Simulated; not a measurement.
**Cu: equation of state with r2SCAN**

Cu:

```
Cu
1.0
     0.00000    1.80750    1.80750
     1.80750    0.00000    1.80750
     1.80750    1.80750    0.00000
Cu
1
Direct
  0.00000 0.00000 0.00000
```

* Program: an electronic-structure code
* Task: equation of state
* Functional: r2SCAN
* Potentials or basis: all-electron LAPW, scalar-relativistic
* Basis error allowed: 0.001 eV/atom
* k mesh: 13 × 13 × 13
* Occupations: fermi-dirac, width 0.05 eV
* Spin: no spin polarisation

```
Equilibrium volume                      : 11.42 Å³/atom
Bulk modulus                            : 162 GPa
Pressure derivative of the bulk modulus : 5.0
```

Energy against volume, from the lowest point:
```csv
volume (Å³/atom),energy (meV/atom)
11.102,4.56
11.338,0.00
11.574,0.62
11.810,5.84
12.047,15.09
12.283,27.89
12.519,43.87
```

All runs of the series together: 44 s on 1 thread of Intel(R) Xeon(R) Platinum 8488C (Sapphire Rapids) (shared host).
